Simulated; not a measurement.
The system is CuPd (Skaergaardite).

```
Pd Cu
1.0
     2.98800    0.00000    0.00000
     0.00000    2.98800    0.00000
     0.00000    0.00000    2.98800
Pd Cu
1 1
Direct
  0.50000 0.50000 0.50000
  0.00000 0.00000 0.00000
```

* Program: an electronic-structure code
* Task: single point
* Functional: PBE
* Potentials or basis: all-electron LAPW, scalar-relativistic
* Cutoff: 296 eV (chosen from the basis error)
* Basis error allowed: 0.001 eV/atom
* k mesh: 9 × 9 × 9
* Occupations: fermi-dirac, width 0.05 eV
* Spin: no spin polarisation

On this cell: pressure 4.4 GPa; largest force zero by symmetry; band gap on the k mesh none (metal or under the smearing width).

The same run follows on a disturbed copy (atoms moved at random, drawn with an rms of 0.05 Å):

```
CELL_PARAMETERS angstrom
2.98800 0.00000 0.00000
0.00000 2.98800 0.00000
0.00000 0.00000 2.98800
ATOMIC_POSITIONS crystal
Pd 0.49951 0.48933 0.50695
Cu 0.98603 0.98765 0.99459
```

**Question.** What changes?

**Answer.** The energy (extrapolated to zero smearing) moves by +5.2 meV/atom; pressure 4.6 GPa; largest force 0.380 eV/Å; band gap on the k mesh none (metal or under the smearing width).

Forces in eV/Å, atoms in the order of the input:
```
Pd  -0.279 -0.035 -0.256
Cu   0.279  0.035  0.256
```

Stress tensor (GPa, compression positive):
```
4.54 0.03 0.22
0.03 4.69 0.03
0.22 0.03 4.56
```

Timing: of two timed runs behind this (PBE single point; inputs of 2 atoms), the shorter took 7.1 s of wall time and the longer 88 s, on one thread of Intel Xeon 6975P-C (Granite Rapids). Launch command: `dft run input.yaml --threads 1 --pin off --max-ram 3072MiB --backend cpu --events-out ev --progress --plain --runs-dir out`. The hosts were shared, and the program was a development build.
